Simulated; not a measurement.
Crystal: VO2.

```
V O
1.0
     2.93298    0.00000    0.00000
     1.13605    7.27144    0.00000
     1.28528   -0.00142    7.30289
V O
4 8
Direct
  0.33290 0.81887 0.48142
  0.82639 0.51852 0.81947
  0.17361 0.48148 0.18053
  0.66710 0.18113 0.51858
  0.21481 0.63417 0.94617
  0.82400 0.94611 0.36633
  0.78519 0.36583 0.05383
  0.17600 0.05389 0.63367
  0.13002 0.29622 0.38050
  0.51860 0.62102 0.29371
  0.48140 0.37898 0.70629
  0.86998 0.70378 0.61950
```

The cell comes from a database or a generator and needn't be the stable form of this composition.

| Quantity | Value |
| --- | --- |
| Program | unnamed code |
| Task | relaxation of cell and atoms |
| Functional | PBEsol |
| Potentials or basis | built-in PAW |
| Cutoff | 420 eV (not typed: the program's choice for these potentials) |
| k mesh | 9 × 4 × 4 |
| Occupations | fermi-dirac, width 0.05 eV |
| Spin | collinear spin, ferromagnetic start |
| Starting moments | [2.0, 2.0, 2.0, 2.0, 0.0, 0.0, 0.0, 0.0, 0.0, 0.0, 0.0, 0.0] μB |

At the start: volume 12.98 Å³/atom.

Problem. How do energy, volume and symmetry change on relaxing?

Solution. It ends after 11 steps and the volume is 11.68 Å³/atom (-10.0 %); space group I4/m (No. 87, to 0.05 Å); moment 4.00 μB per cell.

The path:
| step | energy change (eV) | largest force (eV/Å) | volume (Å³) |
| --- | --- | --- | --- |
| 1 | 0.0000 | 0.9696 | 155.75 |
| 2 | -0.6155 | 0.6699 | 147.13 |
| 3 | -0.8851 | 0.4631 | 138.78 |
| 4 | -0.9968 | 0.1519 | 141.37 |
| 5 | -1.0115 | 0.0993 | 141.05 |
| 6 | -1.0166 | 0.0412 | 140.91 |
| 7 | -1.0172 | 0.0028 | 140.85 |
| 8 | -0.9806 | 0.0034 | 140.85 |
| 9 | -0.9845 | 0.0034 | 140.23 |
| 10 | -0.9846 | 0.0015 | 140.21 |
| 11 | -0.9816 | 0.0015 | 140.21 |

Final structure:
```
V O
1.0
     2.80904    0.06328    0.03464
     1.24492    7.09394    0.01632
     1.31720    0.02926    7.08051
V O
4 8
Direct
  0.36109 0.81623 0.46154
  0.82262 0.53852 0.81624
  0.17738 0.46148 0.18376
  0.63891 0.18377 0.53846
  0.20098 0.64196 0.95612
  0.84295 0.95603 0.35805
  0.79902 0.35804 0.04388
  0.15705 0.04397 0.64195
  0.16205 0.29462 0.38131
  0.54338 0.61860 0.29470
  0.45662 0.38140 0.70530
  0.83795 0.70538 0.61869
```

Caveat: the plane-wave basis is chosen anew once the cell has moved, so the energies of steps on either side of that aren't comparable; the pressure holds a Pulay correction of +0.8 GPa for the finite cutoff; the PAW data sets come from PBE, with cores solved anew for the run's functional, which leaves a small shift of forces and pressure.

The PBEsol cell relaxation behind this (12 atoms in its input) needed 11 min of wall time on 4 threads of Intel Xeon at 2.5 GHz (Skylake/Cascade Lake), with a peak memory of 1.3 GiB. Launch command: `dft run input.yaml --threads 4 --pin off --max-ram 11264MiB --backend cpu --events-out ev --progress --plain --runs-dir out`. The host was shared with other jobs. The program was a development build.
